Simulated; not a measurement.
Space group R-3c:H (No. 167). a = 4.823 Å, b = 4.823 Å, c = 15.345 Å, α = 90.00°, β = 90.00°, γ = 120.00°
```
atom site symmetry x y z
  Fe    6b       -3.  0.0000  0.0000  0.5000
   C    6a        32  0.3333  0.6667  0.4167
   O   18e        .2  0.6016  0.6667  0.4167
```

Equation of state of this FeCO₃ structure (not necessarily the ground state), with shape and atoms relaxed at each volume where symmetry leaves them free. Level of theory: DFT PBE+U, scalar-relativistic, plane waves, PAW.

Plane waves to 420 eV, a k mesh through Γ of 6×6×6 on the computed 10-atom cell and Gaussian smearing (0.02 eV); U_eff Fe 5.30 eV on the d shells (Löwdin-orthogonalised atomic orbitals); collinear spin.

| V (Å³/atom) | E − E(largest V) (meV/atom) | P (GPa) | gap on mesh (eV) |
| --- | --- | --- | --- |
| 9.685 | 2.68 | 7.05 | 3.54 |
| 9.994 | -7.13 | 3.24 | 3.58 |
| 10.303 | -10.18 | 0.01 | 3.60 |
| 10.612 | -7.53 | -2.72 | 3.59 |
| 10.922 | 0.00 | -5.02 | 3.57 |

Q: Fit a third-order Birch–Murnaghan equation to E(V).

A: V0 = 10.31 Å³/atom, B0 = 99 GPa, B0' = 4.5.

The state reached may not be the lowest one. The program reads another magnetic order as possibly lower. Moments started parallel, and an antiferromagnetic order may lie lower.

Cost: 5 runs of about 10 core-minutes in all, on Intel Xeon Platinum 8259CL (Skylake/Cascade Lake) (shared hosts).